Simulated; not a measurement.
# GdSi3Ir (I4mm): single point with PBE

Aim: the single point of GdSi3Ir with PBE.

Program: an electronic-structure code. These are calculated values, not measurements. Logs are shortened: lines on timing, memory, paths and dates and some standing lists are left out, and cuts for length are marked.

## Step 1: Starting point

It takes space group I4mm (No. 107, tetragonal). Conventional cell: a = 4.212 Å, b = 4.212 Å, c = 9.827 Å, α = 90.00°, β = 90.00°, γ = 90.00°. Ir (site symmetry 4mm) is surrounded by 5 Si at 2.35 to 2.37 Å. Gd (site symmetry 4mm) is surrounded by 12 Si at 3.09 to 3.35 Å and 5 Ir at 3.34 to 3.40 Å. Around Si (site symmetry 2mm) lie 2 Ir at 2.37 Å and 2 Si at 2.57 Å. Around Si (site symmetry 4mm) lie 1 Ir at 2.35 Å and 4 Si at 2.57 Å.

The cell comes from a database or a generator and needn't be the stable form of this composition.

## Step 2: Single point, PBE, collinear spin, ferromagnetic start

File input.yaml:

```yaml
crystal:
  lattice:
    - [-2.105857, 2.105857, 4.913499]
    - [2.105857, -2.105857, 4.913499]
    - [2.105857, 2.105857, -4.913499]
  atoms:
    - { symbol: Ir, position: [0.346152, 0.346152, 0.0], spin: 2.1 }
    - { symbol: Gd, position: [0.00066, 0.00066, 0.0], spin: 8.5 }
    - { symbol: Si, position: [0.734945, 0.234945, 0.5] }
    - { symbol: Si, position: [0.234945, 0.734945, 0.5] }
    - { symbol: Si, position: [0.584823, 0.584823, 0.0] }
hamiltonian:
  xc: pbe
  pseudopotentials: { kind: paw }
magnetization:
  spin_polarized: true
kpoints:
  mp_grid: { grid: [9, 9, 9] }
scf:
  occupations: { method: fermi_dirac, width: 0.05 }
output:
  forces: true
  stress: true
  eigenvalues: true
```

Potentials or basis: built-in PAW.

Started as:

```bash
$ dft run input.yaml --threads 2 --pin off --max-ram 5120MiB --backend cpu --events-out ev --progress --plain --runs-dir out
```

The log of the run:

```text
Warning: where an SCF of this run starts from atoms to list the orders of its open shells, Gd (site 1, from 0) starts with 6.64 μB on its 4f shell and 0.64 μB on its 5d shell, in the place of the 8.50 μB that the deck gives it: its open shells can hold no more by Hund's first rule. To start from spheres of the given moment, type scf.initial_density.shell_occupations: []
Warning: RAYON_NUM_THREADS=2 ignored (pool sized by the plan → 2); use --threads N
Engine: dft, aarch64-unknown-linux-gnu
Pseudopotentials: kind: paw
Pseudopotential: Ir, paw, valence charge 17, recommended cutoff 420 eV (normal), Ir.paw
Pseudopotential: Gd, paw, valence charge 18, recommended cutoff 420 eV (normal), Gd.paw
Pseudopotential: Si, paw, valence charge 4, recommended cutoff 420 eV (normal), Si.paw
Functional definition: PBE
  parameter kappa = 0.804
  parameter beta = 0.06672455060314922
  exchange = pbe_x(kappa = kappa, mu = beta*pi^2/3)
  correlation = pbe_c(beta = beta)
Crystal: 5 atoms, lattice volume = 87.158 Å³
Basis set: ecut = 420 eV, 1669 PW (Γ), exchange–correlation on 80×80×80 points (8 copies of the dense FFT grid, shifted against one another)
Bands: 35, of which v1, the nominal top of the filled ones, is band 24 counted from 1 (23 counted from 0)
Symmetry: 8 space group operations
Space group: I4mm (ITA 107), of the structure as read, at distance tolerance 4.4e-5 Å
Magnetic group: BNS 107.227 (UNI 887), of the structure as read, at distance tolerance 4.4e-5 Å
k-points: 75 of 729 (time reversal used)
Non-local potential: Ir, projectors of the file, l = 0: 3, l = 1: 2, l = 2: 2, l = 3: 1
Non-local potential: Gd, projectors of the file, l = 0: 3, l = 1: 2, l = 2: 2, l = 3: 3
Non-local potential: Si, projectors of the file, l = 0: 2, l = 1: 2, l = 2: 2
PAW form: soft (Blöchl's): semilocal exchange-correlation on the pseudo side does not see the compensation charge
PAW one-centre angular grid: Ir, 590 points (default); XC on 64 Gauss nodes
PAW one-centre angular grid: Gd, 590 points (default); XC on 64 Gauss nodes
PAW one-centre angular grid: Si, 110 points (default); XC on 64 Gauss nodes
Initial density: superposition of atomic densities (chi_scale 0.1, normalization cell, long waves kept (reshape's long-wave potential 0.00 eV rms))
Starting moments: Σ|m| = 10.6 μB on 2 of 5 sites
[... 12 lines left out ...]
SCF iter   8: F=—  HF=-23179.018725 eV  |F-HF|=—  |Δ(HF+E_count)|=   1.91e-5  Δρ=5.66e-5 (↑4.65e-5 ↓5.66e-5)  dr2=1.02e-5  dr2_m=7.24e-8  M=6.887 μB ∫|m|=7.073 μB  β_m=0.98  ethr=3.35e-7  ⟨swp⟩=2.1  Hψ=8131  notcnv=0  defer=255
SCF iter   9: F=—  HF=-23179.018729 eV  |F-HF|=—  |Δ(HF+E_count)|=   4.13e-6  Δρ=1.97e-5 (↑1.16e-5 ↓1.97e-5)  dr2=5.64e-7  dr2_m=1.20e-7  M=6.887 μB ∫|m|=7.073 μB  β_m=0.99  ethr=2.16e-8  ⟨swp⟩=2.0  Hψ=7272  notcnv=0  defer=255
SCF iter  10: F=—  HF=-23179.018729 eV  |F-HF|=—  |Δ(HF+E_count)|=   5.42e-7  Δρ=3.91e-6 (↑3.88e-6 ↓3.91e-6)  dr2=1.01e-7  dr2_m=2.17e-10  M=6.887 μB ∫|m|=7.073 μB  β_m=0.99  ethr=1.20e-9  ⟨swp⟩=2.0  Hψ=8192  notcnv=0  defer=255
SCF iter  11: F=-23179.018729 eV  HF=-23179.018729 eV  |F-HF|=5.40e-8  |Δ(HF+E_count)|=   5.05e-9  Δρ=5.72e-6 (↑1.10e-6 ↓5.72e-6)  dr2=4.75e-8  dr2_m=5.14e-9  M=6.887 μB ∫|m|=7.073 μB  ethr=2.13e-10  ⟨swp⟩=9.7  Hψ=22298  notcnv=0
SCF 1 converged in 11 iterations: F = -23179.018729 eV  dr2 = 4.75e-8
SCF converged after 11 iterations
Magnetization: 6.8867 μB (26.9433 up, 20.0567 down)
Absolute magnetization: 7.0736 μB (∫|ρ↑−ρ↓|, with the PAW one-centre terms)
Spin contamination: 0.1042 ħ² per cell (⟨S²⟩ above its minimum at these occupations)
Per-site moments (μB) at R_I (Å): [(-0.009703996083697129, 0.9674855188589251), (6.897261770695538, 1.274972813273898), (-0.012423870311509507, 0.9786698963940133), (-0.012423870311509438, 0.9786698963940133), (-0.011127151131443832, 0.9674855188589251)]
Free energy (F): -23179.018729 eV
Harris-Foulkes:  -23179.018729 eV  (|F-HF|=5.40e-8)
Internal energy: -23179.004600 eV  (E = F + TS)
E sigma→0 (E₀):  -23179.011664 eV
Entropy (-TS):   -0.014130 eV (-2.826 meV/atom)
Fermi energy:    14.051244 eV
--- Per-component energies (eV) ---
  E_band       = -178.539070
  E_kinetic    = 1151.665223
  E_local      = -4218.159596  (includes V_loc(G=0)·N_el)
  E_nonlocal   = 440.046011
  E_hartree    = 1745.574312
  E_xc         = -670.709672
  E_vxc        = -698.615862  (∫ρ·V_xc dr)
  E_paw        = -17212.077545  (= ΣΔE_a)
  E_vpaw       = -344.613214  (= ΣTr[D̂ρ^β])
  E_aug_tail   = 0.000092  (compensation charges beyond the density's cutoff)
  E_ewald      = -4415.343424
  E_smearing   = -0.014130  (= −TS)
  E_closure    = -0.000000  (closes the sum)
  Σ components = -23179.018729   (vs F -23179.018729, Δ=0.00e0)
--- Forces (eV/Å), atoms counted from 1 ---
  atom   1  Ir     0.00000000    -0.00000000     0.04345147
  atom   2  Gd     0.00000000    -0.00000000     0.06054405
  atom   3  Si     0.00000000    -0.00000000    -0.06365628
  atom   4  Si    -0.00000000    -0.00000000    -0.06365628
  atom   5  Si    -0.00000000     0.00000000     0.02330010
  max |Σ_I F_I| component: 1.69e-5 eV/Å
--- Stress (GPa, compression-positive) ---
        0.067555       0.000000       0.000000
        0.000000       0.067555       0.000000
        0.000000      -0.000000      -0.012865
  P = ⅓ Tr σ = 0.0407 GPa (0.407 kbar)
--- Band table (eV; the first three rows and the last of 150) ---
  k-point 0 ↑: bands = ["-78.2462", "-35.1950", "-35.1825", "-35.1825", "-30.9959", "-8.5256", "-8.4121", "-8.4121", "1.7584", "7.0295", "7.2901", "8.5884", "8.5884", "9.3227", "9.5871", "9.5871", "9.6043", "9.6190", "9.6528", "9.6528", "9.7969", "10.7843", "10.8843", "11.1214", "12.3413", "12.3413", "14.3251", "14.3251", "14.6469", "16.0857", "16.4872", "17.6679", "17.6679", "18.0742", "19.1829"]
  k-point 1 ↑: bands = ["-78.2462", "-35.1949", "-35.1828", "-35.1828", "-30.9952", "-8.5228", "-8.4253", "-8.4224", "1.9746", "6.8833", "7.0590", "8.2910", "8.7538", "9.4410", "9.5846", "9.5935", "9.6081", "9.6131", "9.6375", "9.6390", "9.9914", "10.6630", "10.9719", "11.1842", "12.4802", "12.5932", "13.1038", "14.0431", "15.0496", "16.4821", "16.8704", "17.3100", "17.5983", "18.0322", "19.1431"]
  k-point 2 ↑: bands = ["-78.2462", "-35.1947", "-35.1836", "-35.1835", "-30.9935", "-8.5165", "-8.4552", "-8.4483", "2.5861", "6.1958", "6.9795", "8.0814", "9.0892", "9.4499", "9.5653", "9.5844", "9.6074", "9.6077", "9.6346", "9.6412", "9.9562", "10.2498", "10.7975", "11.5770", "11.8224", "12.4404", "12.9083", "14.4713", "15.8202", "16.5537", "17.1653", "17.2868", "17.5519", "17.8238", "19.1512"]
  k-point 74 ↓: bands = ["-78.2514", "-35.2039", "-35.1877", "-35.1874", "-27.9578", "-6.3826", "-6.2312", "-6.2108", "2.6407", "5.4185", "6.8962", "8.8549", "9.0776", "9.2130", "10.7701", "10.8770", "11.2942", "12.0558", "13.7846", "14.5069", "14.6602", "14.6913", "14.7443", "14.8036", "14.8600", "14.8724", "14.9956", "15.3494", "15.9598", "16.4376", "16.7266", "16.9678", "17.4333", "17.9222", "18.2536"]
```

Wall time 38 s (2 threads of Arm Neoverse V2, shared host); peak memory 0.61 GiB.

Results:

```yaml
Free_energy: -23179.0187 eV
Pressure: 0.0 GPa
Largest_force: 0.064 eV/Å
Band_gap_on_the_k_mesh: none (metal or under the smearing width)
Net_moment: 6.89 μB per cell
Absolute_moment: 7.07 μB per cell
Site_moments: Ir -0.01; Gd +6.90; Si -0.01 μB
```

Forces on the atoms (eV/Å):
```
Ir   0.000  0.000  0.043
Gd   0.000  0.000  0.061
Si   0.000  0.000 -0.064
Si   0.000  0.000 -0.064
Si   0.000  0.000  0.023
```

Levels at points of the mesh, in eV from the Fermi level:
Spin up:
| k point | band 24 | band 25 | band 26 | band 27 | band 28 | band 29 | band 30 | band 31 |
| --- | --- | --- | --- | --- | --- | --- | --- | --- |
| (0.00, 0.00, 0.00) | -2.93 | -1.71 | -1.71 | 0.27 | 0.27 | 0.60 | 2.03 | 2.44 |
Spin down:
| k point | band 18 | band 19 | band 20 | band 21 | band 22 | band 23 |
| --- | --- | --- | --- | --- | --- | --- |
| (0.00, 0.00, 0.00) | -1.65 | -1.65 | -0.14 | -0.14 | 0.67 | 0.67 |

Caveat: without U or exact exchange the f levels are misplaced, which can shift volumes. The state reached can hang on the start; a lower one may exist.
